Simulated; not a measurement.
Crystal: YCl.

```xyz
4
Lattice="1.8761 1.0832 9.1750 -1.8761 1.0832 9.1750 0.0000 -2.1664 9.1750" Properties=species:S:1:pos:R:3 pbc="T T T"
Y     0.0000    0.0000   21.5568
Y     0.0000    0.0000    5.9682
Cl    0.0000    0.0000   16.8370
Cl    0.0000    0.0000   10.6880
```

| Item | Value |
| --- | --- |
| Program | unnamed code |
| Task | single point |
| Functional | PBEsol |
| Potentials or basis | all-electron LAPW, scalar-relativistic |
| Cutoff | 196 eV (chosen from the basis error) |
| Basis error allowed | 0.001 eV/atom |
| k mesh | 8 × 8 × 8 |
| Occupations | fermi-dirac, width 0.05 eV |
| Spin | no spin polarisation |

On this cell: pressure -0.6 GPa; largest force 0.145 eV/Å; band gap on the k mesh none (metal or under the smearing width).

The same run follows on a disturbed copy (atoms moved at random, drawn with an rms of 0.05 Å):

```xyz
4
Lattice="1.8761 1.0832 9.1750 -1.8761 1.0832 9.1750 0.0000 -2.1664 9.1750" Properties=species:S:1:pos:R:3 pbc="T T T"
Y    -0.0153    0.0255   21.5380
Y     0.0156   -0.0308    5.9599
Cl   -0.0276   -0.0418   16.8737
Cl   -0.0444    0.0305   10.6790
```

What does the disturbed cell give?

The energy (extrapolated to zero smearing) moves by +2.1 meV/atom; pressure -1.0 GPa; largest force 0.339 eV/Å; band gap on the k mesh none (metal or under the smearing width).

Forces on the atoms (eV/Å):
```
Y   -0.032 -0.030 -0.050
Y   -0.079  0.024  0.329
Cl   0.060  0.019 -0.269
Cl   0.051 -0.012 -0.010
```

Stress tensor (GPa, compression positive):
```
-1.77  0.06 -0.04
 0.06 -1.41  0.18
-0.04  0.18  0.24
```

Of two timed runs behind this (PBEsol single point; inputs of 4 atoms), the shorter needed 35 s of wall time and the longer 4.3 min, on 2 threads of Intel Xeon Platinum 8375C (Ice Lake). Launch command: `dft run input.yaml --threads 2 --pin off --max-ram 8192MiB --backend cpu --events-out ev --progress --plain --runs-dir out`. The hosts were shared with other jobs. The program was a development build.
